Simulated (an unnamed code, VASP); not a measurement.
## Two plane-wave programs on Cu3N

```
Cu N
1.0
     3.80700    0.00000    0.00000
     0.00000    3.80700    0.00000
     0.00000    0.00000    3.80700
Cu N
3 1
Direct
  0.00492 0.00251 0.49695
  0.99344 0.49812 0.00035
  0.50022 0.00218 0.99329
  0.99667 0.00218 0.01248
```

Change from the starting cell: atoms moved at random, drawn with an rms of 0.05 Å.

Alike in both runs: task single point; functional PBE; k mesh 7 × 7 × 7; occupations fermi-dirac, width 0.05 eV; no spin polarisation.

```csv
,VASP,unnamed code
version,VASP 6.6.1,unnamed code
potentials or method,"VASP PAW PBE potentials, release 64 (Cu, N)",unnamed-code PAW
plane-wave cutoff (eV),520,420
valence electrons in the cell,38,62
```

|  | VASP | unnamed code | unnamed code less VASP |
| --- | --- | --- | --- |
| gap on the k mesh at the Fermi level (eV) | 0.98 | 0.96 | -0.014 |
| least direct gap on the mesh (eV) | 1.37 | 1.35 | -0.025 |
| pressure (GPa) | 2.7 | 2.1 | -0.57 |
| largest component of the traceless stress (GPa) | 0.61 | 0.61 | -0.003 |
| rms of the force components (eV/Å) | 0.463 | 0.454 | -0.0085 |

Atom by atom the forces differ by 0.009 eV/Å (rms over components). The two sets of potentials don't hold the same shells in valence.

Caveats: an odd mesh through Γ misses points on the zone boundary, where band edges often lie (VASP); odd divisions of the mesh miss points on the zone boundary, where band edges often lie, so the gap on the mesh can be too wide (unnamed code).

How long it took:

|  | VASP | unnamed code |
| --- | --- | --- |
| wall time | not given | 32 s |
| run on | 1 core | 1 thread |
| processor | AMD EPYC 9R45 (Zen 5) | Intel Xeon at 2.3 GHz |
| launch command | `mpirun -np 1 vasp_std > vasp.out` | `dft run input.yaml --threads 1 --pin off --max-ram 3584MiB --backend cpu --events-out ev --progress --plain --runs-dir out` |

Each time is that of a single run on a host shared with other jobs, which can slow it. A time includes anything else that the run computed. The unnamed code was a development build. These times show the scale of the cost.
